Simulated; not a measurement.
# Structure relaxation of GeSe₂

All numbers below come from DFT PBE, scalar-relativistic, plane waves, PAW. Cutoff 420 eV, Γ-centred k mesh, Gaussian smearing, no spin polarisation in the final step.

The start is a database structure of GeSe₂, space group I-42d (No. 122).

```
Ge Se
1.0
    -2.96832    2.96832    4.78565
     2.96832   -2.96832    4.78565
     2.96832    2.96832   -4.78565
Ge Se
2 4
Direct
  0.75000 0.25000 0.50000
  0.00000 0.00000 0.00000
  0.63704 0.62500 0.51204
  0.37500 0.88704 0.01204
  0.87500 0.36296 0.98796
  0.11296 0.12500 0.48796
```

Steps on the 6×6×6 mesh (6 atoms). 3 of 4 steps are shown, and the free energy counts from the last. Trial steps that were taken back and renewals of the plane-wave basis can be among the rows.

```
step  ΔF (meV/atom) V (Å³/atom) P (GPa) largest force component (eV/Å)
   1            7.2        28.11     2.07                           0.293
   2            0.2        29.47     0.17                           0.035
   4            0.0        29.52     0.00                           0.004
```

A final relaxation ran on a 6×6×6 mesh. The relaxed crystal, I-42d (No. 122):

```
Ge Se
1.0
    -3.02121    3.02121    4.85142
     3.02121   -3.02121    4.85142
     3.02121    3.02121   -4.85142
Ge Se
2 4
Cartesian
  0.0000 3.0212 2.4257
  0.0000 0.0000 0.0000
  1.5106 1.6014 3.6386
  1.6014 -1.5106 6.0643
  1.4198 4.5318 1.2129
  1.5106 1.4198 -1.2129
```

For GeSe₂, the volume per atom is 29.52 Å³ and the density is 4.32 g/cm³. The energy over the elements is -0.259 eV/atom. The gap on the 6×6×6 mesh is 1.63 eV.

Formation energies are uncorrected and refer to the elements' standard structures at the same level.

The final run used a 6×6×6 mesh on its 6-atom cell and 0.02 eV smearing.

A structure relaxed within its symmetry needn't be a true minimum.

Cost: 4 timed runs behind this (inputs of 2 to 6 atoms) took 1.4 s to 2.1 min of wall time each, on one thread of Arm Neoverse V1 (where recorded). For example: PBE single point, 9.5 s; PBE cell relaxation, 2.1 min. Launch command of the longest: `dft run input.yaml --threads 1 --pin off --max-ram 2560MiB --backend cpu --events-out ev --progress --plain --runs-dir out`. This isn't a like-for-like benchmark. Some hosts were shared with other jobs. The program was a development build.
